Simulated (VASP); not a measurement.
# SrGa2 (P6/mmm) in VASP: notebook

The runs below take SrGa2 through single point, with PBE, RPBE.

Everything below comes from runs of VASP 6.6.1. Logs are shortened: lines on timing, memory, paths and dates and some standing lists are left out, and cuts for length are marked.

## Step 1: The crystal as given

Symmetry: P6/mmm, No. 191, hexagonal system. Conventional cell: a = 4.308 Å, b = 4.308 Å, c = 4.801 Å, α = 90.00°, β = 90.00°, γ = 120.00°. Around Sr (site symmetry 6/mmm) lie 12 Ga at 3.46 Å. Ga (site symmetry -6m2) is surrounded by 3 Ga at 2.49 Å.

The cell comes from a database or a generator and needn't be the stable form of this composition.

## Step 2: Single point, PBE

INCAR reads:

```
PREC = Accurate ; ENCUT = 520
EDIFF = 1E-7 ; ISMEAR = 0
SIGMA = 0.1 ; LREAL = F
LASPH = T ; NELM = 100
ALGO = Fast ; ISIF = 2
LWAVE = F ; LCHARG = F
GGA = PE ; NBANDS = 25
```

KPOINTS reads:

```
regular mesh
0
Gamma
  6 6 4
```

POSCAR reads:

```
SrGa2
1.0
    4.3078587094      0.0000000000      0.0000000000
   -2.1539293547      3.7307150782      0.0000000000
    0.0000000000      0.0000000000      4.8005442900
Sr Ga
1 2
Direct
    0.0000000000      0.0000000000      0.0000000000
    0.3333333300      0.6666666700      0.5000000000
    0.6666666700      0.3333333300      0.5000000000
```

Potentials or basis: VASP PAW PBE potentials, release 64 (Sr_sv, Ga_d).

The run is started by

```console
$ cat potpaw_PBE.64/Sr_sv/POTCAR potpaw_PBE.64/Ga_d/POTCAR > POTCAR
$ mpirun -np 1 vasp_std > vasp.out
```

OUTCAR:

```text
PREC = Accurate
   ENCUT = 520
   EDIFF = 1E-7
   ISMEAR = 0
   LREAL = F
   LASPH = T
   NELM = 100
   ISIF = 2
   GGA = PE

 ion  position               nearest neighbor table
   1  0.000  0.000  0.000-   2 3.46   3 3.46   2 3.46   3 3.46   2 3.46   2 3.46   3 3.46   3 3.46
                             3 3.46   3 3.46   2 3.46   2 3.46
   2  0.333  0.667  0.500-   3 2.49   3 2.49   3 2.49   1 3.46   1 3.46   1 3.46   1 3.46   1 3.46
                             1 3.46
   3  0.667  0.333  0.500-   2 2.49   2 2.49   2 2.49   1 3.46   1 3.46   1 3.46   1 3.46   1 3.46
                             1 3.46

  LATTYP: Found a hexagonal cell.
 ALAT       =     4.3078587094
 C/A-ratio  =     1.1143690204

  Lattice vectors:

 A1 = (   4.3078587094,   0.0000000000,   0.0000000000)
 A2 = (  -2.1539293547,   3.7307150782,   0.0000000000)
 A3 = (   0.0000000000,   0.0000000000,   4.8005442900)

Analysis of symmetry for initial positions (statically):
=====================================================================
 Subroutine PRICEL returns:
 Original cell was already a primitive cell.

 Routine SETGRP: Setting up the symmetry group for a
 hexagonal supercell.

 Subroutine GETGRP returns: Found 24 space group operations
 (whereof 24 operations were pure point group operations)
 out of a pool of 24 trial point group operations.

The static configuration has the point symmetry D_6h.

Analysis of symmetry for dynamics (positions and initial velocities):
=====================================================================
 Subroutine PRICEL returns:
 Original cell was already a primitive cell.

 Routine SETGRP: Setting up the symmetry group for a
 hexagonal supercell.

 Subroutine GETGRP returns: Found 24 space group operations
 (whereof 24 operations were pure point group operations)
 out of a pool of 24 trial point group operations.

The dynamic configuration has the point symmetry D_6h.

 Subroutine INISYM returns: Found 24 space group operations
 (whereof 24 operations are pure point group operations),
 and found     1 'primitive' translations

----------------------------------------------------------------------------------------

                                     Primitive cell

  volume of cell :      77.1514

  direct lattice vectors                    reciprocal lattice vectors
     4.307858709  0.000000000  0.000000000     0.232133890  0.134022564  0.000000000
    -2.153929355  3.730715078  0.000000000     0.000000000  0.268045128  0.000000000
     0.000000000  0.000000000  4.800544290     0.000000000  0.000000000  0.208309712

  length of vectors
     4.307858709  4.307858709  4.800544290     0.268045128  0.268045128  0.208309712

  position of ions in fractional coordinates (direct lattice)
     0.000000000  0.000000000  0.000000000
     0.333333330  0.666666670  0.500000000
     0.666666670  0.333333330  0.500000000

  ion indices of the primitive-cell ions
   primitive index   ion index
                 1           1
                 2           2
                 3           3

----------------------------------------------------------------------------------------

 KPOINTS: regular mesh

Automatic generation of k-mesh.
 Grid dimensions read from file:
 generate k-points for:    6    6    4

 Generating k-lattice:

  Cartesian coordinates                     Fractional coordinates (reciprocal lattice)
     0.038688982  0.022337094  0.000000000     0.166666667  0.000000000  0.000000000
     0.000000000  0.044674188  0.000000000     0.000000000  0.166666667  0.000000000
     0.000000000  0.000000000  0.052077428     0.000000000  0.000000000  0.250000000

  Length of vectors
     0.044674188  0.044674188  0.052077428

  Shift w.r.t. Gamma in fractional coordinates (k-lattice)
     0.000000000  0.000000000  0.000000000

 Subroutine IBZKPT returns following result:
 ===========================================

 Found     21 irreducible k-points:

 Following reciprocal coordinates:
            Coordinates               Weight
  0.000000  0.000000  0.000000      1.000000
  0.166667 -0.000000  0.000000      6.000000
  0.333333 -0.000000  0.000000      6.000000
  0.500000 -0.000000  0.000000      3.000000
  0.166667  0.166667  0.000000      6.000000
  0.333333  0.166667  0.000000     12.000000
[... 13 lines left out ...]
  0.333333  0.166667  0.500000     12.000000
  0.333333  0.333333  0.500000      2.000000
   k-points           NKPTS =     21   k-points in BZ     NKDIM =     21   number of bands    NBANDS=     25
   number of dos      NEDOS =    301   number of ions     NIONS =      3
   total plane-waves  NPLWV =  36864
   dimension x,y,z NGX =    32 NGY =   32 NGZ =   36
   dimension x,y,z NGXF=    64 NGYF=   64 NGZF=   72
   ions per type =               1   2
   NGX,Y,Z   is equivalent  to a cutoff of  12.35, 12.35, 12.47 a.u.
   NGXF,Y,Z  is equivalent  to a cutoff of  24.70, 24.70, 24.93 a.u.
 SYSTEM =  unknown system
   PREC   = accura    normal or accurate (medium, high low for compatibility)
   ISTART =      0    job   : 0-new  1-cont  2-samecut
   ICHARG =      2    charge: 1-file 2-atom 10-const
   ISPIN  =      1    spin polarized calculation?
   LNONCOLLINEAR =      F non collinear calculations
   LSORBIT =      F    spin-orbit coupling
   LASPH  =      T    aspherical Exc in radial PAW
   ENCUT  =  520.0 eV  38.22 Ry    6.18 a.u.   8.01  8.01  8.93*2*pi/ulx,y,z
   NELM   =    100;   NELMIN=  2; NELMDL= -5     # of ELM steps
   EDIFF  = 0.1E-06   stopping-criterion for ELM
   LREAL  =      F    real-space projection
   EDIFFG = 0.1E-05   stopping-criterion for IOM
   NSW    =      0    number of steps for IOM
   IBRION =     -1    ionic relax: 0-MD 1-quasi-New 2-CG
   NFREE  =      0    steps in history (QN), initial steepest desc. (CG)
   ISIF   =      2    stress and relaxation
   ISYM   =      2    0-nonsym 1-usesym 2-fastsym
   POTIM  = 0.5000    time-step for ionic-motion
   TEBEG  =    0.0;   TEEND  =   0.0 temperature during run
   PSTRESS=    0.0 pullay stress
   NELECT =      36.0000    total number of electrons
   NUPDOWN=      -1.0000    fix difference up-down
   EMIN   =  10.00;   EMAX   =-10.00  energy-range for DOS
   EFERMI =   0.00;   METHOD = LEGACY
   ISMEAR =     0;   SIGMA  =   0.10  broadening in eV -4-tet -1-fermi 0-gaus
   EFERMI_NEDOS =   21; number of points for ismear=-14 and -15
   IALGO  =     68    algorithm
   IMIX   =      4    mixing-type and parameters
     AMIX     =   0.40;   BMIX     =  1.00
     AMIX_MAG =   1.60;   BMIX_MAG =  1.00
  volume/ion in A,a.u.               =      25.72       173.55
  Fermi-wavevector in a.u.,A,eV,Ry     =   1.269778  2.399532 21.937151  1.612335
  Thomas-Fermi vector in A             =   2.402801
   LORBIT       =      0    0 simple, 1 ext, 2 COOP (PROOUT), +10 PAW based schemes
   GGA     = PE    functional components
   LHFCALC =     F    Hartree Fock is set to
   AEXX    =    0.0000 exact exchange contribution
   IVDW    =     0    specifies the selected vdW correction
   LEPSILON=     F    determine dielectric tensor
   LRPA    =     F    only Hartree local field effects (RPA)
 non-spin polarized calculation
 RMM-DIIS sequential band-by-band and
 Gauss-broadening in eV      SIGMA  =   0.10
  energy-cutoff  :      520.00
  volume of cell :       77.15
 maximum number of plane-waves:      2106
   NGX = 17   NGY = 17   NGZ = 17

 number of electron      36.0000016 magnetization

 Free energy of the ion-electron system (eV)
  ---------------------------------------------------
  ext. energy  EPLUGINS =         0.00000000
  ---------------------------------------------------
  free energy    TOTEN  =        -8.91103379 eV

  energy without entropy =       -8.89914441  energy(sigma->0) =       -8.90508910

 E-fermi :   3.5583     XC(G=0):  -9.5881

 val. band max:        3.5424647075   @ k =   0.1667  -0.0000   0.2500
 cond. band min:       3.5659824125   @ k =   0.1667  -0.0000   0.5000
 fundamental gap:      0.0235177050
 Fermi energy:         3.5582852414

 k-point     1 :       0.0000    0.0000    0.0000
  band No.  band energies     occupation
      1     -31.8614      2.00000
      2     -13.8898      2.00000
      3     -13.8302      2.00000
      4     -13.8302      2.00000
      5     -11.0686      2.00000
      6     -10.9782      2.00000
[... 17 lines left out ...]
     24       8.1448      0.00000
     25       8.3619      0.00000

 k-point     2 :       0.1667   -0.0000    0.0000
  band No.  band energies     occupation
      1     -31.8591      2.00000
      2     -13.8848      2.00000
      3     -13.8728      2.00000
      4     -13.8392      2.00000
      5     -11.0754      2.00000
      6     -11.0349      2.00000
[... 17 lines left out ...]
     24       7.9980      0.00000
     25       8.2539      0.00000

 k-point     3 :       0.3333   -0.0000    0.0000
  band No.  band energies     occupation
      1     -31.8546      2.00000
      2     -13.9558      2.00000
      3     -13.8748      2.00000
      4     -13.8571      2.00000
      5     -11.1280      2.00000
      6     -11.1027      2.00000
[... 17 lines left out ...]
     24       8.4238      0.00000
     25      10.4721      0.00000

 k-point     4 :       0.5000   -0.0000    0.0000
  band No.  band energies     occupation
      1     -31.8523      2.00000
      2     -13.9962      2.00000
      3     -13.8698      2.00000
      4     -13.8661      2.00000
      5     -11.1555      2.00000
      6     -11.1280      2.00000
[... 17 lines left out ...]
     24       9.0455      0.00000
     25       9.3862      0.00000
[... 393 lines left out ...]
 k-point    19 :       0.1667    0.1667    0.5000
  band No.  band energies     occupation
      1     -31.8546      2.00000
      2     -13.9284      2.00000
      3     -13.9175      2.00000
      4     -13.8590      2.00000
      5     -11.1311      2.00000
      6     -11.0558      2.00000
[... 17 lines left out ...]
     24       9.7883      0.00000
     25      10.2880      0.00000

 k-point    20 :       0.3333    0.1667    0.5000
  band No.  band energies     occupation
      1     -31.8513      2.00000
      2     -13.9627      2.00000
      3     -13.9113      2.00000
      4     -13.8863      2.00000
      5     -11.1838      2.00000
      6     -11.0785      2.00000
[... 17 lines left out ...]
     24       9.4781      0.00000
     25       9.6629      0.00000

 k-point    21 :       0.3333    0.3333    0.5000
  band No.  band energies     occupation
      1     -31.8502      2.00000
      2     -13.9367      2.00000
      3     -13.9367      2.00000
      4     -13.9059      2.00000
      5     -11.2106      2.00000
      6     -11.0442      2.00000
[... 17 lines left out ...]
     24       9.6705      0.00000
     25       9.7340      0.00000

------------------------ aborting loop because EDIFF is reached ----------------------------------------

  FORCE on cell =-STRESS in cart. coord.  units (eV):
  Direction    XX          YY          ZZ          XY          YZ          ZX
  --------------------------------------------------------------------------------------
  -------------------------------------------------------------------------------------
  Total        0.7670761      0.7670761      0.2447336      0.0000000     -0.0000000      0.0000000
  in kB       15.9296051     15.9296051      5.0822992      0.0000000     -0.0000000      0.0000000
  external PRESSURE =      12.3138365 kB  Pullay stress =       0.0000000 kB

 VOLUME and BASIS-vectors are now :
 -----------------------------------------------------------------------------
  energy-cutoff  :      520.00
  volume of cell :       77.15
      direct lattice vectors                 reciprocal lattice vectors
     4.307858709  0.000000000  0.000000000     0.232133890  0.134022564  0.000000000
    -2.153929355  3.730715078  0.000000000     0.000000000  0.268045128  0.000000000
     0.000000000  0.000000000  4.800544290     0.000000000  0.000000000  0.208309712

 POSITION                                       TOTAL-FORCE (eV/Angst)
 -----------------------------------------------------------------------------------
      0.00000      0.00000      0.00000        -0.000000      0.000000      0.000000
     -0.00000      2.48714      2.40027        -0.000000      0.000000      0.000000
      2.15393      1.24357      2.40027         0.000000     -0.000000     -0.000000
 -----------------------------------------------------------------------------------
    total drift:                               -0.000000      0.000000     -0.000000

  FREE ENERGIE OF THE ION-ELECTRON SYSTEM (eV)
  ---------------------------------------------------
  free  energy   TOTEN  =        -8.9110337869 eV

  energy  without entropy=       -8.8991444074  energy(sigma->0) =       -8.90508910
```

Run time: 52 s. Hardware: 1 thread of Intel Xeon 6975P-C (Granite Rapids), shared host; peak memory 0.2 GiB.

What came out:

```yaml
Free_energy: -8.9110 eV
Pressure: 1.2 GPa
Band_gap_on_the_k_mesh: none (metal or under the smearing width)
```

Levels at points of the mesh, in eV from the Fermi level:
```csv
k point,band 16,band 17,band 18,band 19,band 20,band 21
"(0.00, 0.00, 0.00)",-0.72,0.24,0.24,0.39,1.18,4.27
"(0.50, 0.00, 0.00)",-5.63,-0.77,-0.41,0.40,2.62,3.26
"(0.00, 0.00, 0.50)",-3.50,0.95,0.95,1.65,2.40,2.40
"(0.50, 0.00, 0.50)",-5.03,-1.21,-0.80,-0.74,2.09,4.24
```

## Step 3: Single point, PBE

This run uses another cell than the first one, of 37.29 Å³/atom, 1.450 times its volume.

INCAR reads:

```
SYSTEM = SrGa2
PREC     = Accurate       ! precision mode
ENCUT    = 520            ! plane-wave cutoff, eV
EDIFF    = 1E-6           ! SCF threshold, eV
ISMEAR   = 0              ! smearing method
SIGMA    = 0.1            ! smearing width, eV
LREAL    = .False.        ! projectors in reciprocal space
LASPH    = .True.         ! aspherical terms in the spheres
NELM     = 100            ! most SCF steps
ALGO     = Fast           ! electronic algorithm
ISIF     = 2              ! what is computed and relaxed
LWAVE    = .False.        ! write WAVECAR
LCHARG   = .False.        ! write CHGCAR
GGA      = PE             ! functional
NBANDS   = 25             ! bands
```

KPOINTS reads:

```
Automatic mesh
0
Gamma
  6 6 4
  0 0 0
```

POSCAR reads:

```
SrGa2
1.0
    4.8758550322      0.0000000000      0.0000000000
   -2.4379275161      4.2226143231      0.0000000000
    0.0000000000      0.0000000000      5.4335017959
Sr Ga
1 2
Direct
    0.0000000000      0.0000000000      0.0000000000
    0.3333333333      0.6666666667      0.5000000000
    0.6666666667      0.3333333333      0.5000000000
```

Potentials or basis: VASP PAW PBE potentials, release 64 (Sr_sv, Ga_d).

The run is started by

```console
$ cat potpaw_PBE.64/Sr_sv/POTCAR potpaw_PBE.64/Ga_d/POTCAR > POTCAR
$ mpirun -np 1 vasp_std > vasp.out
```

It took 55 s on 1 thread of Intel Xeon 6975P-C (Granite Rapids), shared host; peak memory 0.25 GiB.

The run converged. Its results:

```yaml
Free_energy: -8.0126 eV
Pressure: -6.3 GPa
Band_gap_on_the_k_mesh: none (metal or under the smearing width)
```

Stress tensor (GPa, compression positive):
```
-6.78  0.00  0.00
 0.00 -6.78  0.00
 0.00  0.00 -5.45
```

Levels at points of the mesh, in eV from the Fermi level:
```csv
k point,band 16,band 17,band 18,band 19,band 20,band 21
"(0.00, 0.00, 0.00)",-0.97,-0.65,0.11,0.16,0.16,2.92
"(0.50, 0.00, 0.00)",-4.98,-0.66,-0.14,0.12,1.80,1.94
"(0.00, 0.00, 0.50)",-2.80,-0.82,0.60,0.60,1.97,1.97
"(0.50, 0.00, 0.50)",-4.71,-0.85,-0.80,-0.55,0.99,2.95
```

(Part 1 of 2 ends here.)
